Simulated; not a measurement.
**NiS: properties at the relaxed cell**

One table from this session's results is given with a row withheld; the runs are named, their logs left out.

Method: DFT PBEsol, scalar-relativistic, plane waves, PAW.

**The system as given**

The structure is trigonal, space group R3m (No. 160). The conventional cell has a = 9.409 Å, b = 9.409 Å, c = 3.094 Å, α = 90.00°, β = 90.00°, γ = 120.00°. Around Ni (site symmetry m) lie 5 S at 2.21 to 2.32 Å and 2 Ni at 2.49 Å. S (site symmetry m) is surrounded by 5 Ni at 2.21 to 2.32 Å.

Coordinates:

```xyz
6
Lattice="4.7045 2.7162 1.0312 -4.7045 2.7162 1.0312 0.0000 -5.4323 1.0312" Properties=species:S:1:pos:R:3 pbc="T T T"
Ni   -1.2446    0.7185    0.2834
Ni    0.0000   -1.4371    0.2834
Ni    1.2446    0.7185    0.2834
S     1.5860   -0.9157    1.8957
S     0.0000    1.8314    1.8957
S    -1.5860   -0.9157    1.8957
```

It is the result of an earlier relaxation at this level (volume 13.18 Å³/atom; gap on the mesh: none (metal)).

Set-up of the first run:

Input file input.yaml:

```yaml
crystal:
  lattice:
    - [4.6570138752, 2.6887282145, 1.0207906437]
    - [-4.6570138752, 2.6887282145, 1.0207906437]
    - [0.0, -5.377456429, 1.0207906438]
  atoms:
    - { symbol: Ni, position: [0.0034260698, 0.2679708451, 0.0034260698] }
    - { symbol: Ni, position: [0.0034260698, 0.0034260698, 0.2679708451] }
    - { symbol: Ni, position: [0.2679708451, 0.0034260698, 0.0034260698] }
    - { symbol: S, position: [0.7251692319, 0.3880385514, 0.7251692319] }
    - { symbol: S, position: [0.7251692319, 0.7251692319, 0.3880385514] }
    - { symbol: S, position: [0.3880385514, 0.7251692319, 0.7251692319] }
basis:
  ecutwfc: 420
kpoints:
  mp_grid: { grid: [12, 12, 12] }
hamiltonian:
  xc: pbesol
scf:
  occupations: { method: gaussian, width: 0.1 }
output:
  forces: true
  stress: true
  eigenvalues: true
relax:
  adjacent_minimum: "off"
  f_tol: 0.01
  max_steps: 30
  cell: { stress_tol: 0.1, fix: [volume] }
```

Run with:

```bash
> dft run input.yaml --threads 2 --pin off --max-ram 5120MiB --backend cpu --events-out ev --progress --plain --runs-dir out
```

Among the steps run: Point at V/V0 = 0.97; Volume × 1.03; Volume × 0.94; Volume × 1.06; The cell scaled to 0.91 of its volume; The cell scaled to 1.10 of its volume; Point at V/V0 = 0.88.

One of the session's tables, all rows but one given; the rest of the session is left out.

It belongs to the step «Equation of state». 

```
volume (Å³/atom)  energy above the lowest point (meV/atom)  pressure (GPa)
          11.596                                     111.4           25.65
          11.991                                      58.6           17.43
          12.386                                         ?               ?
          12.782                                       5.7            4.82
          13.177                                       0.0            0.01
          13.572                                       5.1           -3.98
          13.968                                      19.2           -7.29
          14.495                                      49.3          -10.80
```

Q: Estimate the row for volume (Å³/atom) = 12.386 from the others.

Worked estimate for «energy above the lowest point (meV/atom)». A straight line through the neighbours (11.991, 58.6) and (12.782, 5.7) gives 58.6 + (5.7 − 58.6) × (12.386 − 11.991) / (12.782 − 11.991) = 32.2; a parabola fitted to 4 rows on both sides gives 24.3.

**Answer.** energy above the lowest point (meV/atom): 24.4; pressure (GPa): 10.56. In «energy above the lowest point (meV/atom)» the line misses by +7.8 and the parabola by -0.1.

Limits of these values: The final runs have no spin polarisation, so no magnetic state was tried and one may lie lower.

Wall-clock times with 6 atoms in the input, where recorded: PBEsol fixed-volume relaxation (7 runs), 58 to 74 s each; PBEsol cell relaxation, 1.9 min. They ran on 2 threads of Intel Xeon 6975P-C (Granite Rapids). The times give a sense of scale, and aren't a controlled comparison. The hosts were shared with other jobs. The program was a development build.
